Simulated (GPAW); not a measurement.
Runs of GPAW 26.7.0 on HfPbO3. The structure is cubic, space group Pm-3m (No. 221). Conventional cell: a = 4.155 Å, b = 4.155 Å, c = 4.155 Å, α = 90.00°, β = 90.00°, γ = 90.00°. Pb (site symmetry m-3m) is surrounded by 12 O at 2.94 Å. Around Hf (site symmetry m-3m) lie 6 O at 2.08 Å. O (site symmetry 4/mmm) is surrounded by 2 Hf at 2.08 Å. The cell comes from a database or a generator and needn't be the stable form of this composition.

| task | level | potentials or basis | k mesh | cutoff (eV) | smearing | maxiter | convergence | band path | band points | response ecut | gap on the mesh (eV) | pressure (GPa) |
| --- | --- | --- | --- | --- | --- | --- | --- | --- | --- | --- | --- | --- |
| single point | TB-mBJ | GPAW PAW data sets for LDA (gpaw-data 1.2.1), pw | 6 × 6 × 6 | 800 | fermi-dirac 0.05 eV | 150 | - | - | - | - | 3.54 | - |
| single point | PBEsol | PAW data sets generated in the run's folder for this functional, pw | 5 × 5 × 5 | 600 | fermi-dirac 0.05 eV | 120 | default | - | - | - | 2.83 | (a) |
| band structure | r2SCAN | GPAW PAW data sets (gpaw-data 1.2.1), pw | 5 × 5 × 5 | 800 | fermi-dirac 0.05 eV | 150 | - | GXMGRX,MR | 80 | - | - | -2.7 |
| dielectric tensor | PBEsol | PAW data sets generated in the run's folder for this functional, pw | 5 × 5 × 5 | 600 | fermi-dirac 0.001 eV | 150 | - | - | - | 80 eV | 2.83 | - |

Alike in all rows: no spin polarisation; cell as given.

Problem. Estimate the missing entries.

Solution. (a) -7.8.

Caveats: spin-orbit coupling is left out, which as a rule narrows the gap of such compounds by several tenths of an eV (some runs); the PAW data sets were made with another functional, which shifts forces and pressure a little (some runs); a model potential gives levels but no total energy (some runs); the cutoff is short for stress and forces, so pressures can be off by a GPa or more (some runs); an odd mesh through Γ misses points on the zone boundary, where band edges often lie (some runs); spin-orbit coupling is left out, which moves the levels of the heavy elements (some runs); the long-wavelength limit can be off by several per cent where d states take part (some runs).

A k mesh can miss the band edges, and the runs leave out spin-orbit coupling on Hf, Pb.

Run times: 4 timed runs behind this (inputs of 5 atoms) took 20 s to 19 min of wall time each, on one thread of Arm Neoverse V2. Among them: PBEsol single point, 20 s; TB-mBJ single point, 4.1 min; r2SCAN band structure, 7.4 min. This isn't a like-for-like benchmark. The hosts were shared, so the times are rough.
